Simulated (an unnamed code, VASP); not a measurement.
# Cross-check of LiCl (Fm-3m) between VASP and the unnamed code

Aim: how closely do two programs agree when they are given the same cell, functional and k mesh? The cell is taken from a series of runs on this material, whose earlier steps may have relaxed, scaled, displaced or heated it; both programs get it as it stands.

Method: plane waves, with VASP 6.6.1 beside it; r2SCAN, in the unnamed code.

### 1. Set-up

It takes space group Fm-3m (No. 225, cubic). Conventional cell: a = 5.084 Å, b = 5.084 Å, c = 5.084 Å, α = 90.00°, β = 90.00°, γ = 90.00°. Li has 6 Cl at 2.54 Å nearest. Nearest to Cl lie 6 Li at 2.54 Å. Farther neighbours and most contacts between anions are not listed.

### 2. The unnamed code: relaxation of cell and atoms, r2SCAN

The unnamed code runs on its default PAW (the set named soft_2) files.

The relaxed volume is the usual yardstick between codes: in a stiff, nearly cubic crystal its relative difference is about their pressure difference at one cell divided by the bulk modulus.

The input, input.yaml:

```yaml
crystal:
  lattice:
    - [0.0, 2.5421223, 2.5421223]
    - [2.5421223, 0.0, 2.5421223]
    - [2.5421223, 2.5421223, 0.0]
  atoms:
    - { symbol: Li, position: [0.0, 0.0, 0.0] }
    - { symbol: Cl, position: [0.5, 0.5, 0.5] }
basis:
  ecutwfc: 500
  xc_grid: 2
hamiltonian:
  xc: r2scan
kpoints:
  mp_grid: { grid: [9, 9, 9] }
scf:
  occupations: { method: fixed }
  max_iter: 100
relax:
  f_tol: 0.005
  max_steps: 60
  cell: {}
output:
  forces: true
  stress: true
checkpoint:
  write: "../cell.run"
  compress: false
  write_wavefunctions: false
  write_every: 100000
```

The run is started by

```sh
$ dft run input.yaml --threads 4 --pin off --max-ram 7536MiB --backend cpu --events-out ev --progress --plain --runs-dir out
```

Numbers of over 12 decimals in the logs are rounded to 6 here.

What it wrote:

```text
Engine: dft, x86_64-unknown-linux-gnu
Pseudopotentials: kind: paw
Pseudopotential: Li, paw, valence charge 3, recommended cutoff 500 eV (meta_gga), Li.paw
Pseudopotential: Cl, paw, valence charge 7, recommended cutoff 500 eV (meta_gga), Cl.paw
Functional definition: r2SCAN
  parameter k0 = 0.174
  parameter k1 = 0.065
  parameter a1 = 4.9479
  exchange = r2scan_x(k0 = k0, k1 = k1, a1 = a1)
  correlation = r2scan_c
Crystal: 2 atoms, lattice volume = 32.856 Å³
Basis set: ecut = 500 eV, 869 PW (Γ), exchange–correlation on 54×54×54 points (8 copies of the dense FFT grid, shifted against one another)
Bands: 9, of which v1, the nominal top of the filled ones, is band 5 counted from 1 (4 counted from 0)
Symmetry: 48 space group operations
Space group: Fm-3m (ITA 225), of the structure as read, at distance tolerance 3.2e-5 Å
k-points: 35 of 729
Non-local potential: Li, projectors of the file, l = 0: 3, l = 1: 2, l = 2: 1
Non-local potential: Cl, projectors of the file, l = 0: 2, l = 1: 2, l = 2: 2
PAW form: soft (Blöchl's): semilocal exchange-correlation on the pseudo side does not see the compensation charge
PAW frozen core: Cl, regenerated for the run's functional (the file was generated under x = pbe(κ = 0.804, μ = 0.219515), c = pbe(β = 0.066725))
PAW one-centre angular grid: Li, 302 points (default); XC on 327 of its mesh's 2665 points in the sphere
PAW one-centre angular grid: Cl, 302 points (default); XC on 160 Gauss nodes
Initial density: superposition of atomic densities (neutral atoms: chi_scale 0, normalization atom), corrected by the library's trained network
Initial wavefunctions: pseudopotential atomic-orbital guess
Functional: x = r2scan, c = r2scan; τ floored in thin density (d = 2e-4 eV/Å³)
SCF iter   1: F=—  HF=-1292.770431 eV  |F-HF|=—  |Δ(HF+E_count)|=         —  Δρ=4.38e-3  dr2=2.95e-3  dr2_τ=2.38e-3  ethr=1.77e-3  ⟨swp⟩=6.1  Hψ=2079  notcnv=0  defer=57
preconditioner: auto → none  [insulator: Δε(μ)=7.362 eV  Ē_g=15.301 eV  n_scr=8 (ndim 8)  ℏωp=18.3 eV  f_vac=0.000  ε∞_Penn≈2.4]
SCF iter   2: F=—  HF=-1292.792141 eV  |F-HF|=—  |Δ(HF+E_count)|=   2.17e-2  Δρ=2.09e-3  dr2=7.15e-4  dr2_τ=3.19e-5  ethr=2.95e-5  ⟨swp⟩=2.3  Hψ=840  notcnv=0  defer=58
SCF iter   3: F=—  HF=-1292.792212 eV  |F-HF|=—  |Δ(HF+E_count)|=   7.06e-5  Δρ=5.16e-4  dr2=6.80e-5  dr2_τ=1.70e-5  ethr=7.15e-6  ⟨swp⟩=3.0  Hψ=529  notcnv=0  defer=66
SCF iter   4: F=—  HF=-1292.792196 eV  |F-HF|=—  |Δ(HF+E_count)|=   1.63e-5  Δρ=4.51e-5  dr2=8.71e-7  dr2_τ=5.60e-8  ethr=6.80e-7  ⟨swp⟩=2.4  Hψ=429  notcnv=0  defer=5
iter 5 did not close the SCF: its close was put off for the readings that it lacked (scf_convergence_deferred on its scf_iter line)
SCF iter   5: F=-1292.792196 eV  HF=-1292.792196 eV  |F-HF|=1.51e-8  |Δ(HF+E_count)|=   7.70e-7  Δρ=9.41e-6  dr2=6.72e-9  dr2_τ=2.30e-9  ethr=8.71e-9  ⟨swp⟩=2.0  Hψ=453  notcnv=0  defer=37
SCF iter   6: F=-1292.792196 eV  HF=-1292.792196 eV  |F-HF|=2.54e-10  |Δ(HF+E_count)|=   1.60e-8  Δρ=1.28e-6  dr2=7.16e-10  dr2_τ=7.85e-11  ethr=6.72e-11  ⟨swp⟩=1.7  Hψ=986  notcnv=0
SCF 1 converged in 6 iterations: F = -1292.792196 eV  dr2 = 7.16e-10
  greatest PAW one-centre occupation: 0.999 electrons in one spin orbital (limit 2), on the Li atom at site 0 (counted from 0), in its partial waves of l = 0
relax step   1: F+E_penalty+E_count = -1292.79219647 eV  Δ(F+E_penalty+E_count) = +0.000e0 eV  max|allowed force component| = 1.874e-29 eV/Å  Δτ_max = 0.0000 Å  P = +0.599 GPa  Ω = 32.856 Å³  (6 SCF iters, dr2 threshold 1.00e-7 eV, accepted)
[...]
relax step   2: F+E_penalty+E_count = -1292.79308031 eV  Δ(F+E_penalty+E_count) = -8.838e-4 eV  max|allowed force component| = 1.598e-30 eV/Å  Δτ_max = 0.0000 Å  P = +0.188 GPa  Ω = 33.229 Å³  energy of the carried Pulay correction = -2.730e-5 eV  (4 SCF iters, dr2 threshold 2.00e-7 eV, accepted)
[...]
relax step   3: F+E_penalty+E_count = -1292.79317133 eV  Δ(F+E_penalty+E_count) = -9.102e-5 eV  max|allowed force component| = 2.132e-30 eV/Å  Δτ_max = 0.0000 Å  P = +0.005 GPa  Ω = 33.402 Å³  energy of the carried Pulay correction = -3.987e-5 eV  (3 SCF iters, dr2 threshold 8.83e-8 eV, accepted)
[...]
relax step   4: F+E_penalty+E_count = -1292.79321228 eV  Δ(F+E_penalty+E_count) = -4.095e-5 eV  max|allowed force component| = 1.352e-30 eV/Å  Δτ_max = 0.0000 Å  P = +0.004 GPa  Ω = 33.402 Å³  stress off target by 4.45e-3 GPa  SCF on the basis re-selected at this cell (its energy is not comparable with the rows above)  (5 SCF iters)
basis re-selected at this cell: Δ(F+E_penalty+E_count) = -4.095e-5 eV, ΔP = -0.000 GPa vs the last step (what re-selecting the basis moved, of the pressure what is left beyond the Pulay correction that the steps carried, after the strain that the cell walked since its last selection, with what the two solves' SCF thresholds leave and, on support functions, any second-order correction that the steps lacked; it is no m [...]
SCF converged after 5 iterations
Free energy (F): -1292.793212 eV
Harris-Foulkes:  -1292.793212 eV  (|F-HF|=2.96e-12)
Internal energy: -1292.793212 eV  (E = F + TS)
E sigma→0 (E₀):  -1292.793212 eV
Fermi energy:    1.415042 eV
--- Per-component energies (eV) ---
  E_band       = -109.986849
  E_kinetic    = 183.676801
  E_local      = -322.428616  (includes V_loc(G=0)·N_el)
  E_nonlocal   = -4.964126
  E_hartree    = 94.007197
  E_xc         = -115.520895
  E_vxc        = -150.936357  (∫ρ·V_xc dr)
  E_paw        = -688.458640  (= ΣΔE_a)
  E_vpaw       = -11.380681  (= ΣTr[D̂ρ^β])
  E_aug_tail   = -0.000078  (compensation charges beyond the density's cutoff)
  E_vtau       = 8.031808  (kinetic-family band-sum trace: ∫τ·v_τ [+ j·A + Jᵃ·Aᵃ] dr)
  E_ewald      = -438.968448
  E_core_change = -0.136407  (= ΣΔE_core)
  E_smearing   = -0.000000  (= −TS)
  E_closure    = 0.000000  (closes the sum)
  Σ components = -1292.793212   (vs F -1292.793212, Δ=0.00e0)
--- Forces (eV/Å), atoms counted from 1 ---
  atom   1  Li    -0.00000000     0.00000000     0.00000000
  atom   2  Cl     0.00000000     0.00000000    -0.00000000
  max |Σ_I F_I| component: 2.56e-30 eV/Å
--- Stress (GPa, compression-positive) ---
        0.004453      -0.000000      -0.000000
       -0.000000       0.004453      -0.000000
       -0.000000      -0.000000       0.004453
  P = ⅓ Tr σ = 0.0045 GPa (0.045 kbar)
--- Relaxed structure (3 steps of the walk, 3 accepted, 1 SCFs on fresh bases) ---
  F+E_penalty+E_count = -1292.79321228 eV   max|allowed force component| = 1.352e-30 eV/Å   (the final SCF, on the basis selected at the relaxed cell)
  cell:  # Å, volume = 33.4024 Å³
    - [0, 2.556127, 2.556127]
    - [2.556127, 0, 2.556127]
    - [2.556127, 2.556127, 0]
  atoms:
    - { symbol: Li, position: [0, 0, 0] }
    - { symbol: Cl, position: [0.5, 0.5, 0.5] }
```

Run time: 3.4 s. Hardware: 4 threads of Intel Xeon Platinum 8488C (Sapphire Rapids), shared host; peak memory 0.38 GiB.

The column dr2 measures how far the density is from self-consistency, as an energy; F and HF (Harris–Foulkes) agree once it is small.

### 3. VASP: relaxation of cell and atoms, r2SCAN

The same cell, functional and mesh now go to VASP, with its own data sets.

Lines of VASP's logs that name or quote its potential files are left out.

The input, INCAR:

```
SYSTEM = LiCl
PREC = Accurate ; ENCUT = 600
EDIFF = 1E-7 ; ISMEAR = 0
SIGMA = 0.01 ; LREAL = .FALSE.
LASPH = .TRUE. ; NELM = 80
ALGO = Normal ; ISIF = 3
LWAVE = .FALSE. ; LCHARG = .FALSE.
METAGGA = R2SCAN ; LMIXTAU = .TRUE.
IBRION = 2 ; NSW = 80
EDIFFG = -0.005
```

The input, POSCAR:

```
LiCl
1.0
    0.0000000000      2.5421223000      2.5421223000
    2.5421223000      0.0000000000      2.5421223000
    2.5421223000      2.5421223000      0.0000000000
Li Cl
1 1
Direct
    0.0000000000      0.0000000000      0.0000000000
    0.5000000000      0.5000000000      0.5000000000
```

The input, KPOINTS:

```
Automatic mesh
0
G
  9 9 9
  0 0 0
```

Potentials, in the order of the species: Li_sv and Cl (PBE family, release 64).

The run is started by

```sh
$ mpirun -np 1 vasp_std > vasp.out
```

What it wrote:

```text
[banner, memory and clock lines left out]
POSCAR found type information on POSCAR LiCl
 POSCAR found :  2 types and       2 ions
|                                                                             |
|                                                                             |
|     You enforced a specific xc type in the INCAR file but a different       |
|     [... a line on the potential file left out ...]
|     I HOPE YOU KNOW WHAT YOU ARE DOING!                                     |
|                                                                             |

 LDA part: xc-table for (None), standard interpolation
 POSCAR, INCAR and KPOINTS ok, starting setup
 FFT: planning ... GRIDC
 FFT: planning ... GRID_SOFT
 FFT: planning ... GRID
 WAVECAR not read
 entering main loop
N       E                     dE             d eps       ncg     rms          rms(c)
DAV:   1     0.405210410982E+02    0.40521E+02   -0.48245E+03   630   0.118E+03
DAV:   2    -0.124929820810E+02   -0.53014E+02   -0.51332E+02   856   0.179E+02
DAV:   3    -0.145229438469E+02   -0.20300E+01   -0.20279E+01   765   0.417E+01
DAV:   4    -0.145757057043E+02   -0.52762E-01   -0.52704E-01  1012   0.641E+00
DAV:   5    -0.145759755571E+02   -0.26985E-03   -0.26985E-03   781   0.503E-01    0.262E+00
DAV:   6    -0.125117705046E+02    0.20642E+01   -0.64054E-01   914   0.807E+00    0.285E+00
DAV:   7    -0.125348278238E+02   -0.23057E-01   -0.23454E-01   761   0.560E+00    0.376E-01
DAV:   8    -0.126008196665E+02   -0.65992E-01   -0.19860E-01   636   0.548E+00    0.895E-01
DAV:   9    -0.125531438640E+02    0.47676E-01   -0.66775E-02   688   0.390E+00    0.789E-01
DAV:  10    -0.125710159656E+02   -0.17872E-01   -0.18142E-02   813   0.175E+00    0.173E-01
DAV:  11    -0.125899338965E+02   -0.18918E-01   -0.11449E-02   630   0.175E+00    0.646E-02
DAV:  12    -0.125865889660E+02    0.33449E-02   -0.29130E-03   709   0.795E-01    0.158E-01
DAV:  13    -0.125899151594E+02   -0.33262E-02   -0.36372E-03   644   0.875E-01    0.107E-02
DAV:  14    -0.125901753207E+02   -0.26016E-03   -0.18340E-04   669   0.209E-01    0.145E-02
DAV:  15    -0.125901538784E+02    0.21442E-04   -0.14576E-05   777   0.562E-02    0.824E-03
DAV:  16    -0.125901321574E+02    0.21721E-04   -0.46905E-06   674   0.363E-02    0.129E-03
DAV:  17    -0.125901285418E+02    0.36156E-05   -0.10464E-06   696   0.155E-02    0.213E-03
DAV:  18    -0.125901332517E+02   -0.47099E-05   -0.33215E-07   751   0.896E-03    0.925E-04
DAV:  19    -0.125901371287E+02   -0.38770E-05   -0.13351E-07   656   0.550E-03    0.228E-04
DAV:  20    -0.125901366044E+02    0.52430E-06   -0.88237E-09   406   0.149E-03    0.130E-04
DAV:  21    -0.125901359701E+02    0.63428E-06   -0.91399E-10   349   0.439E-04    0.899E-05
DAV:  22    -0.125901355242E+02    0.44594E-06   -0.28101E-09   348   0.909E-04    0.232E-05
DAV:  23    -0.125901354720E+02    0.52193E-07   -0.17685E-10   345   0.189E-04
   1 F= -.12590135E+02 E0= -.12590135E+02  d E =-.125901E+02
       N       E                     dE             d eps       ncg     rms          rms(c)
DAV:   1    -0.125901841716E+02   -0.48647E-04   -0.87207E-04   630   0.228E-01    0.438E-02
DAV:   2    -0.125901410056E+02    0.43166E-04   -0.88483E-05   860   0.744E-02    0.173E-02
DAV:   3    -0.125901277853E+02    0.13220E-04   -0.22625E-05   633   0.370E-02    0.940E-03
DAV:   4    -0.125901271331E+02    0.65218E-06   -0.57116E-06   646   0.365E-02    0.401E-03
DAV:   5    -0.125901126898E+02    0.14443E-04   -0.14728E-05   646   0.591E-02    0.108E-03
DAV:   6    -0.125901288378E+02   -0.16148E-04   -0.44089E-06   646   0.311E-02    0.604E-04
DAV:   7    -0.125901292080E+02   -0.37024E-06   -0.15808E-07   693   0.634E-03    0.272E-04
DAV:   8    -0.125901297129E+02   -0.50487E-06   -0.20538E-08   432   0.216E-03    0.846E-05
DAV:   9    -0.125901295695E+02    0.14337E-06   -0.76567E-09   343   0.128E-03    0.972E-05
DAV:  10    -0.125901296115E+02   -0.41957E-07   -0.10570E-09   342   0.385E-04
   2 F= -.12590130E+02 E0= -.12590130E+02  d E =0.586053E-05
[... lines that VASP prints between these steps are left out, but for these:]
 reached required accuracy - stopping structural energy minimisation
```

From OUTCAR (step 3):

```text
 ion  position               nearest neighbor table
   1  0.000  0.000  0.000-   2 2.54   2 2.54   2 2.54   2 2.54   2 2.54   2 2.54
   2  0.500  0.500  0.500-   1 2.54   1 2.54   1 2.54   1 2.54   1 2.54   1 2.54

----------------------------------------------------------------------------------------

  volume of cell :      32.8564

  direct lattice vectors                    reciprocal lattice vectors
     0.000000000  2.542122300  2.542122300    -0.196686052  0.196686052  0.196686052
     2.542122300  0.000000000  2.542122300     0.196686052 -0.196686052  0.196686052
     2.542122300  2.542122300  0.000000000     0.196686052  0.196686052 -0.196686052

 Following reciprocal coordinates:
            Coordinates               Weight
  0.000000  0.000000  0.000000      1.000000
  0.111111  0.000000  0.000000      8.000000
  0.222222  0.000000  0.000000      8.000000
  0.333333  0.000000  0.000000      8.000000
  0.444444  0.000000  0.000000      8.000000
  0.111111  0.111111  0.000000      6.000000
  0.222222  0.111111  0.000000     24.000000
  0.333333  0.111111  0.000000     24.000000
  0.444444  0.111111  0.000000     24.000000
 -0.444444  0.111111  0.000000     24.000000
 -0.333333  0.111111  0.000000     24.000000
 -0.222222  0.111111  0.000000     24.000000
 -0.111111  0.111111  0.000000     12.000000
  0.222222  0.222222  0.000000      6.000000
  0.333333  0.222222  0.000000     24.000000
  0.444444  0.222222  0.000000     24.000000
 -0.444444  0.222222  0.000000     24.000000
 -0.333333  0.222222  0.000000     24.000000
 -0.222222  0.222222  0.000000     12.000000
  0.333333  0.333333  0.000000      6.000000
  0.444444  0.333333  0.000000     24.000000
 -0.444444  0.333333  0.000000     24.000000
 -0.333333  0.333333  0.000000     12.000000
  0.444444  0.444444  0.000000      6.000000
 [... further k-points ...]
   k-points           NKPTS =     35   k-points in BZ     NKDIM =     35   number of bands    NBANDS=      9
[...]
1     -44.3883      2.00000
      2     -13.0946      2.00000
      3      -2.4878      2.00000
      4       0.1074      2.00000
      5       0.1074      2.00000
      6       7.9971      0.00000
      7      10.7708      0.00000
      8      10.7712      0.00000
      9      14.6505      0.00000

 k-point     6 :       0.1111    0.1111    0.0000
  band No.  band energies     occupation
      1     -44.3907      2.00000
      2     -13.6039      2.00000
      3       0.0031      2.00000
      4       0.2288      2.00000
      5       0.2288      2.00000
      6       8.4185      0.00000
      7      12.2222      0.00000
      8      13.1501      0.00000
      9      13.2253      0.00000

 k-point     7 :       0.2222    0.1111    0.0000
  band No.  band energies     occupation
      1     -44.3901      2.00000
      2     -13.4654      2.00000
      3      -0.7330      2.00000
      4       0.0800      2.00000
      5       0.1585      2.00000
      6       9.0164      0.00000
      7      11.5898      0.00000
      8      11.9577      0.00000
      9      13.0247      0.00000

 k-point     8 :       0.3333    0.1111    0.0000
  band No.  band energies     occupation
      1     -44.3891      2.00000
      2     -13.2633      2.00000
      3      -1.6439      2.00000
      4      -0.0268      2.00000
      5       0.0167      2.00000
      6       8.9727      0.00000
      7      11.0467      0.00000
      8      12.1381      0.00000
      9      12.2295      0.00000

 [... further k-points ...]

------------------------ aborting loop because EDIFF is reached ----------------------------------------

  FORCE on cell =-STRESS in cart. coord.  units (eV):
  Direction    XX          YY          ZZ          XY          YZ          ZX
  --------------------------------------------------------------------------------------
  augment     0.89453     0.89453     0.89453     0.00092     0.00092     0.00092
  -------------------------------------------------------------------------------------
  Total        0.0061748      0.0061748      0.0061748      0.0000000      0.0000000      0.0000000
  in kB        0.3008009      0.3008009      0.3008009      0.0000000      0.0000000      0.0000000
  external PRESSURE =       0.3008009 kB  Pullay stress =       0.0000000 kB

 VOLUME and BASIS-vectors are now :
 -----------------------------------------------------------------------------
  energy-cutoff  :      600.00
  volume of cell :       32.89
      direct lattice vectors                 reciprocal lattice vectors
    -0.000000000  2.542969639  2.542969639    -0.196620515  0.196620515  0.196620515
     2.542969639  0.000000000  2.542969639     0.196620515 -0.196620515  0.196620515
     2.542969639  2.542969639  0.000000000     0.196620515  0.196620515 -0.196620515

 POSITION                                       TOTAL-FORCE (eV/Angst)
 -----------------------------------------------------------------------------------
     -0.00000      2.54297      2.54297         0.000000      0.000000      0.000000
      2.54297      2.54297      2.54297        -0.000000     -0.000000     -0.000000
 -----------------------------------------------------------------------------------
    total drift:                                0.000000      0.000000      0.000000

  FREE ENERGIE OF THE ION-ELECTRON SYSTEM (eV)
  ---------------------------------------------------
  free  energy   TOTEN  =       -12.5901296115 eV

  energy  without entropy=      -12.5901296115  energy(sigma->0) =      -12.59012961

 reached required accuracy - stopping structural energy minimisation

[... 16 further parts left out ...]
```

### 4. Comparison

Known differences besides the potentials themselves: VASP keeps PBE cores, the unnamed code makes them for the functional; fixed occupations in the unnamed code, narrow Gaussian smearing in VASP; the cutoff is 500 eV in the unnamed code and 600 eV in VASP; the unnamed code adds a Pulay correction to the stress that steers its cell, VASP none. Total energies have different zeros and are not compared.

Compared:

| quantity | unnamed code | VASP | difference |
| --- | --- | --- | --- |
| volume (Å³) | 33.40 | 32.89 | +1.56 % |
| edge a after relaxation, in the typed setting (Å) | 3.615 | 3.596 | +0.52 % |

### 5. Outcome

| Item | Value |
| --- | --- |
| difference in volume (relaxation of cell and atoms, r2SCAN) | 1.6 % |

What this shows: The difference in volume is 1.6 % (relaxation of cell and atoms, r2SCAN), beyond the 1.2 % picked in this series as the mark of a large difference, as far as the stopping tolerances let one tell. What causes the difference of the relaxation of cell and atoms, r2SCAN pair stays open here. Such differences can come from data sets, numerical settings and the points named under the comparisons, not from the functional's error against experiment.

[Lines on the potential files, build, host, timing and source positions are cut from VASP's logs without a mark.]

[Logs are printed without paths, hosts, clocks, repeated set-up lines and the standing remarks that a program may print on its own settings, such as how far it seeks lower states.]

[Hosts, paths, dates, database ids (printed as entryN), source tags and the programs' standing remarks are cut or masked in the printed files.]

[VASP runs that did not converge can be left out without a line of their own.]
